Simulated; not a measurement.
A run of the program:

input.yaml

```yaml
crystal:
  lattice:
    - [2.0327141219, 1.1735880455, 3.7165943]
    - [-2.0327141219, 1.1735880455, 3.7165943]
    - [0.0, -2.3471760909, 3.7165943]
  atoms:
    - { symbol: Sb, position: [0.77090159, 0.77090159, 0.77090159] }
    - { symbol: As, position: [0.22910041, 0.22910041, 0.22910041] }
hamiltonian:
  xc: hf
  pseudopotentials: { kind: paw }
kpoints:
  mp_grid: { grid: [4, 4, 4] }
  band_path:
    path:
      - [[0.0, 0.0, 0.0], [0.5, 0.0, 0.0], [0.5, 0.2331403558, -0.2331403558]]
      - [[0.7668596442, 0.5, 0.2331403558], [0.5, 0.5, 0.5], [0.0, 0.0, 0.0], [0.3665701779, 0.0, -0.3665701779]]
      - [[0.6334298221, 0.3665701779, 0.0], [0.5, 0.5, 0.0], [0.6334298221, 0.6334298221, 0.2331403558], [0.5, 0.5, 0.5]]
      - [[0.5, 0.0, 0.0], [0.7668596442, 0.3665701779, 0.3665701779]]
    npoints: 4
scf:
  occupations: { method: fermi_dirac, width: 0.05 }
  n_extra_bands: 6
output:
  forces: true
  stress: true
  eigenvalues: true
  fatbands: false
  write_density: true
  write_potential: true
  elf: true
  volumetric_format: npy
```

Potentials or basis: built-in PAW.

Command:

```console
$ dft run input.yaml --threads 2 --pin off --max-ram 5632MiB --backend cpu --events-out ev --progress --plain --runs-dir out
```

Hardware: 2 threads of Intel(R) Xeon(R) Processor @ 2.50GHz (Skylake/Cascade Lake) (shared host).

Task: Estimate the wall time of this run.

Result: Run time: 6 min on 2 threads of Intel(R) Xeon(R) Processor @ 2.50GHz (Skylake/Cascade Lake), on a shared host, peak memory 0.89 GiB. Counts: scf iterations 65, plane waves 1027, k points 13, bands 21.
